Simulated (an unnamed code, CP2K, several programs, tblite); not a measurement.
Energy against volume for an 8-atom cell of Ca2NF (I4_1/amd) from a materials database, at fixed shape and fractional coordinates, computed by several methods (PBE and r2SCAN, where shown, with plane waves in the unnamed code); the cell shown is that of r2SCAN. With free coordinates or axes held, a curve is too stiff, and on another method's shape its minimum isn't the method's own volume. The symmetry is I4_1/amd (No. 141, tetragonal); conventional cell a = 4.878 Å, c = 10.275 Å, 15.28 Å³ an atom. Ca has 3 N at 2.36–2.45 Å and 3 F at 2.45–2.78 Å; N has 6 Ca at 2.36–2.45 Å; F has 6 Ca at 2.45–2.78 Å. No spin polarisation and no zero-point or thermal motion. Energies count from each curve's lowest point; fits are third-order Birch-Murnaghan.

```
Ca N F
1.0
    -2.43906    2.43906    5.13754
     2.43906   -2.43906    5.13754
     2.43906    2.43906   -5.13754
Ca N F
4 2 2
Direct
  0.27065 0.27065 0.00000
  0.02065 0.52065 0.50000
  0.72935 0.72935 0.00000
  0.47935 0.97935 0.50000
  0.50000 0.50000 0.00000
  0.25000 0.75000 0.50000
  0.75000 0.25000 0.50000
  0.00000 0.00000 0.00000
```

GFN1-xTB (tblite), on the shape of the cell shown, as a cluster of 64 atoms at the zone centre:
```
V (Å³/atom)  E (meV/atom)
     13.448         13.33
     14.365          0.00
     15.282         11.06
     16.199         37.98
     17.115         75.02
```
This method gives a far smaller gap than DFT in a full basis, or none.
V₀ = 14.34 Å³ an atom and B₀ = 66 GPa.

PBE/SZV (CP2K), on the shape of the cell shown:
```
V (Å³/atom)  E (meV/atom)
     13.448        723.62
     14.365        452.78
     15.282        252.70
     16.199        106.23
     17.115          0.00
```
This method gives a far smaller gap than DFT in a full basis, or none.
The lowest point is an end point, so the minimum isn't bracketed.

Task: PBE, on the shape of its own relaxed cell, gives
```
V (Å³/atom)  E (meV/atom)
     14.796         15.63
     15.268          3.70
     15.740          0.00
     16.213          3.29
     16.685         12.62
```
What equilibrium volume and bulk modulus follow?

Result: V₀ = 15.74 Å³ an atom and B₀ = 79 GPa.

Task: PBE/DZVP (CP2K), on the shape of the cell shown, gives
```
V (Å³/atom)  E (meV/atom)
     13.448        118.07
     14.365         40.60
     15.282          4.81
     16.199          0.00
     17.115         17.89
```
What equilibrium volume and bulk modulus follow?

Result: V₀ = 15.90 Å³ an atom and B₀ = 76 GPa.

light PBE (260 eV, its own mesh), on the shape of the cell shown:

| V (Å³/atom) | E (meV/atom) |
| --- | --- |
| 14.059 | 58.94 |
| 14.670 | 29.00 |
| 15.282 | 0.00 |
| 15.893 | 4.84 |
| 16.504 | 12.02 |
| 17.115 | 24.40 |

The points scatter about a smooth fit, as a low cutoff and a light mesh can make them, so no fit is quoted.

Wall-clock times, where recorded: PBE single point in the unnamed code (11 runs, 8 atoms), 1.1 to 4 s each on 2 threads. They ran on Arm Neoverse V2. The hosts were shared, and the unnamed code was a development build.
